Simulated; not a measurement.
**Fe: a scan of SCF settings**

System: Fe, an experimental structure (space group Im-3m); the cell holds 1 atom. Source: COD entry 9013479, which need not be the ambient phase.

```yaml
crystal:
  lattice:
    - [-1.44550, 1.44550, 1.44550]
    - [1.44550, -1.44550, 1.44550]
    - [1.44550, 1.44550, -1.44550]
  atoms:
    - { symbol: Fe, position: [0.00000, 0.00000, 0.00000] }
```

Atoms are numbered from 1 in the order listed.

All numbers below come from DFT, r2SCAN, PAW, plane waves, scalar-relativistic (development build ahead of 0.2.0).

| Item | Value |
| --- | --- |
| Plane-wave cutoff | 500 eV |
| k-point mesh | 11×11×11 (Γ-centred) |
| Occupations | Gaussian smearing, 0.05 eV |
| Spin | collinear, starting moments Fe1 4.00 μB |

Moments by site are taken inside atomic spheres; the rest lies between them.

The starting density is a sum of atomic densities. β is the mixing step of the charge; the magnetisation has a step of its own, which the program sets unless it is named.

r2SCAN tends to overstate moments and magnetic energies in itinerant metals. With one magnetic atom in the cell its copies can only be parallel; orders in a larger cell may lie lower. Only one magnetic start was run, with no search, so the state need not be the lowest.

The run was started with:
```sh
dft run input.yaml --threads 2 --pin off --max-ram 5120MiB --backend cpu --events-out ev --progress --plain --runs-dir out
```

Machine: 2 threads of Arm Neoverse V1, on a shared host.

One run per row. The search for lower states is off throughout, and rows that name a mixer don't switch to direct minimisation unless they say so. “A, then B” is a new run with the settings A changed by B. Counts include iterations that the program adds to test a close or to solve more bands, and some failed runs stop two short of their limit.

| settings | iteration limit | outcome | wall time (s) | result against the default run |
| --- | --- | --- | --- | --- |
| default SCF settings | default | converged in 12 iterations | 2.9 | reference |
| Gaussian smearing, width 0.3 eV | 100 | converged in 12 iterations | 2.3 | free energy shifted by -15.7 meV/atom, zero-width estimate shifted by +0.4 meV/atom, pressure -5.5 GPa against -6.2 |
| one k-point (Gamma), no switch to direct minimisation | 100 | converged in 10 iterations | 0.74 | free energy shifted by -9137 meV/atom, pressure 14.0 GPa against -6.2, moments Fe1 3.83 μB against Fe1 2.78 |
| iteration limit 10 | 10 | not converged after 10 iterations | 1.9 | cut off early |
| iteration limit 10, then iteration limit raised to 200 | 200 | converged in 12 iterations | 2.4 | the same free energy |
| Broyden, β 0.3, history 3, no preconditioner | 100 | converged in 13 iterations | 2.4 | the same free energy |
| iteration limit 15 | 15 | converged in 12 iterations | 2.4 | the same free energy |
| Anderson, β 0.5, history 8, no preconditioner | 100 | converged in 12 iterations | 2.4 | the same free energy |
| cutoff 120 eV | 100 | converged in 18 iterations | 1.1 | free energy shifted by +222208 meV/atom, so these numbers say nothing of the material, pressure -525.0 GPa against -6.2, moments Fe1 0.00 μB against Fe1 2.78 |
| direct minimisation | 150 | converged in 10 iterations | 4.2 | the same free energy |
| Fermi–Dirac width 0.003 eV, no switch to direct minimisation | 100 | converged in 13 iterations | 2.7 | free energy shifted by +0.3 meV/atom, zero-width estimate unchanged |
| Broyden, β 0.5, preconditioner Kerker scaled by the density of states | 100 | converged in 14 iterations | 2.6 | the same free energy |

With the default settings (Broyden mixing, preconditioner none) the run converges, spin-polarised, site moments Fe1 2.78 μB, total 2.61 μB per cell, no gap on the k-mesh. At the default threshold and band count the same state takes 10 iterations at best (“direct minimisation”) and 14 at worst (“Broyden, β 0.5, preconditioner Kerker scaled by the density of states”). 1 of 12 runs gave no result.
